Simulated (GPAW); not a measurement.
Runs of GPAW 26.7.0 on Sb. The structure is cubic, space group Im-3m (No. 229). Conventional cell: a = 3.743 Å, b = 3.743 Å, c = 3.743 Å, α = 90.00°, β = 90.00°, γ = 90.00°. Sb (site symmetry m-3m) is surrounded by 8 Sb at 3.24 Å. This isn't the form of Sb at room conditions, which is rhombohedral.

| task | level | potentials or basis | cell | k mesh | cutoff (eV) | maxiter | convergence | optimizer | fmax | max steps | gap on the mesh (eV) | pressure (GPa) | relaxed volume (Å³/atom) |
| --- | --- | --- | --- | --- | --- | --- | --- | --- | --- | --- | --- | --- | --- |
| single point | PBE | GPAW PAW data sets (gpaw-data 1.2.1), pw | as given | 8 × 8 × 8 | 450 | 120 | default | - | - | - | none | -0.1 | - |
| relaxation of cell and atoms | PBEsol+D3(BJ) | PAW data sets generated in the run's folder for this functional, pw | relaxed | 10 × 10 × 10 | 600 | 150 | density=1e-05 forces=0.0001 | BFGS | 0.02 eV/Å | 60 | none | 0.1 | (b) |
| relaxation of cell and atoms | PBEsol+D3(BJ)+ATM | PAW data sets generated in the run's folder for this functional, pw | relaxed | 10 × 10 × 10 | 600 | 150 | density=1e-05 forces=0.0001 | BFGS | 0.02 eV/Å | 60 | none | 0.1 | 24.90 |
| relaxation of cell and atoms | PBEsol | PAW data sets generated in the run's folder for this functional, pw | relaxed | 10 × 10 × 10 | 600 | 150 | density=1e-05 forces=0.0001 | BFGS | 0.02 eV/Å | 60 | none | 0.0 | (a) |
| relaxation of cell and atoms | PBEsol+D3 | PAW data sets generated in the run's folder for this functional, pw | relaxed | 10 × 10 × 10 | 600 | 150 | density=1e-05 forces=0.0001 | BFGS | 0.02 eV/Å | 60 | none | 0.0 | 25.52 |
| relaxation of cell and atoms | PBEsol+D4 | PAW data sets generated in the run's folder for this functional, pw | relaxed | 10 × 10 × 10 | 600 | 150 | density=1e-05 forces=0.0001 | BFGS | 0.02 eV/Å | 60 | none | 0.1 | 25.28 |

Alike in all rows: no spin polarisation; smearing fermi-dirac 0.05 eV.

Problem. Fill in the values left out.

Solution. (a) 26.07; (b) 24.75.

Caveats: the real-space grid changes only in steps as the cell moves (some runs); pairwise dispersion overbinds metals, which lowers pressure and volume (some runs); the cutoff is short for stress and forces, so pressures can be off by a GPa or more (some runs).

A k mesh can miss the band edges, and the runs leave out spin-orbit coupling on Sb.

A gap of «none» marks a metal or a gap under the smearing width.

Cost: 6 timed runs behind this needed 3.6 to 36 s of wall time each (median 31 s), on one thread of Arm Neoverse V1 or Arm Neoverse V2. Among them: PBE single point, 3.6 s; PBEsol cell relaxation, 27 s; PBEsol+D3 cell relaxation, 30 s; PBEsol+D4 cell relaxation, 32 s; PBEsol+D3(BJ) cell relaxation, 33 s. Each time covers all that its run computed. The hosts were shared with other jobs, which can slow a run.
